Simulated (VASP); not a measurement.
Hf2H2Pd, 5 atoms in the cell. The structure is tetragonal, space group I4/mmm (No. 139). Conventional cell: a = 3.241 Å, b = 3.241 Å, c = 12.062 Å, α = 90.00°, β = 90.00°, γ = 90.00°. Hf (site symmetry 4mm) is surrounded by 4 H at 2.08 Å. Pd (site symmetry 4/mmm) is surrounded by 8 Hf at 2.86 Å and 4 Pd at 3.24 Å. H (site symmetry -4m2) has 4 Hf at 2.08 Å and 4 H at 2.29 Å as nearest neighbours. The cell comes from a database or a generator and needn't be the stable form of this composition.

```yaml
Program: VASP 6.6.1
Task: single point
Functional: r2SCAN
Potentials_or_basis: VASP PAW PBE potentials, release 64 (Hf_pv, Pd, H_s)
Cutoff: 400 eV
k_mesh: 11 × 11 × 11
Occupations: gaussian, width 0.05 eV
Spin: no spin polarisation
Further_INCAR_settings: ALGO = Normal; EDIFF = 1.00e-07
```

Potentials or basis: VASP PAW PBE potentials, release 64 (Hf_pv, Pd, H_s).

Command:

```console
$ python run.py
```

Hardware: 1 thread of Intel(R) Xeon(R) 6975P-C (Granite Rapids) (shared host).

How long does it take, and how much memory?

Wall time 14 min on 1 thread of Intel(R) Xeon(R) 6975P-C (Granite Rapids), on a shared host, peak memory 0.35 GiB. Counts: scf iterations 25, k points 126.
